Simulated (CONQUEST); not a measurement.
**BAs under changes of volume**

One of the cells (13.626 Å³/atom); the others are scaled copies at fixed shape and fractional positions:

```
As B
1.0
     3.37785    0.00000    0.00000
     0.00000    3.37785    0.00000
     0.00000    0.00000    4.77700
As B
2 2
Direct
  0.00000 0.50000 0.25000
  0.50000 0.00000 0.75000
  0.00000 0.00000 0.00000
  0.50000 0.50000 0.50000
```

| Item | Value |
| --- | --- |
| Program | CONQUEST 1.3 |
| Functional | PBEsol |
| Potentials or basis | PseudoDojo NC PBEsol, DZP, grid of 32 × 32 × 48 points |
| k mesh | 8 × 8 × 6 |
| Occupations | fermi-dirac, width 0.05 eV |
| Spin | no spin polarisation |

| volume (Å³/atom) | energy over the lowest point (meV/atom) | pressure (GPa) | gap on the mesh (eV) |
| --- | --- | --- | --- |
| 12.809 | 36.60 | 12.4 | 1.06 |
| 13.081 | 18.85 | 8.3 | 1.08 |
| 13.354 | 7.42 | 5.1 | 1.10 |
| 13.626 | ? | ? | ? |
| 13.899 | 0.00 | -0.4 | 1.14 |
| 14.171 | 2.84 | -3.1 | 1.16 |
| 14.444 | 10.17 | -5.5 | 1.18 |

Problem. What does the run at 13.626 Å³/atom give?

Solution. Energy over the lowest point 1.32 meV/atom; pressure 2.0 GPa; gap on the mesh 1.12 eV.

Worked out: A Birch-Murnaghan fit of order 3 (a polynomial in V^(-2/3)) to the other rows has its minimum at 13.84 Å³/atom with B0 = V·E''(V) = 134 GPa and B' = 4.3. It gives 1.19 meV/atom at 13.626 Å³/atom, against the run's 1.32, and -dE/dV = 2.1 GPa, against 2.0. A straight line through the other rows of the gap, of slope 0.999 eV per unit of ln V, gives 1.12 eV, against the run's 1.12.

Energies are extrapolated to zero smearing.

Caveats: the basis of atomic orbitals isn't converged, which shifts pressures, moduli and gaps; the run breaks the cell's symmetry a little (some runs).

A mesh can miss the band edges. Spin-orbit coupling on As is left out.

Time and hardware: 7 timed runs behind this (PBEsol equation of state) took 65 to 79 s of wall time each (median 78 s), on one thread of Intel Xeon 6975P-C (Granite Rapids). Launch command: `Conquest`. The hosts were shared with other jobs, which can slow a run.
